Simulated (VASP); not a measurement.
# TiPbO3 in VASP: the effect of strain

The system is TiPbO3.

```
CELL_PARAMETERS angstrom
3.72437 0.00000 0.00000
0.00000 3.72437 0.00000
0.00000 0.00000 4.28589
ATOMIC_POSITIONS crystal
Pb 0.00000 0.00000 0.12359
Ti 0.50000 0.50000 0.58251
O 0.50000 0.50000 0.99578
O 0.50000 0.00000 0.49416
O 0.00000 0.50000 0.49416
```

The cell is a database's computed one.

The cell isn't the ideal one: strain = -0.04.

Alike in all runs:

| Item | Value |
| --- | --- |
| Program | VASP 6.6.1 |
| Task | relaxation of the atoms |
| Functional | PBE |
| Potentials or basis | VASP PAW PBE potentials, release 64 (Pb_d, Ti_sv, O) |
| Cutoff | 520 eV |
| k mesh | 5 × 5 × 5 |
| Occupations | fermi-dirac, width 0.05 eV |
| Spin | no spin polarisation |
| Strain kind | biaxial_xy |
| Further INCAR settings | ALGO = Normal; EDIFF = 1e-06; IBRION = 2; EDIFFG = -0.005; NSW = 40 |

Each run relaxes the cell or the atoms first.

```tsv
strain	gap on the mesh (eV)	pressure (GPa)
-0.04	?	?
-0.02	2.04	9.9
-0.01	2.06	6.5
0	2.07	3.5
0.01	2.08	0.8
0.02	2.09	-1.5
0.04	2.08	-5.3
```

Question: What does the run with strain -0.04 give?

Answer: gap on the mesh 1.99 eV; pressure 18.1 GPa.

Worked out: A parabola through the other rows of the gap on the mesh, of slope 3.07 eV per unit of strain there, extrapolates to 1.99 eV, against the run's 1.99. A parabola through the other rows of the pressure, of slope -417 GPa per unit of strain there, extrapolates to 17.6 GPa, against the run's 18.1.

Run times: 7 timed runs behind this (PBE relaxation; inputs of 5 atoms) needed 49 to 90 s of wall time each (median 76 s), on one MPI rank of AMD EPYC 9R45 (Zen 5). Launch command: `mpirun -np 1 vasp_std > vasp.out`. The hosts were shared with other jobs, which can slow a run.
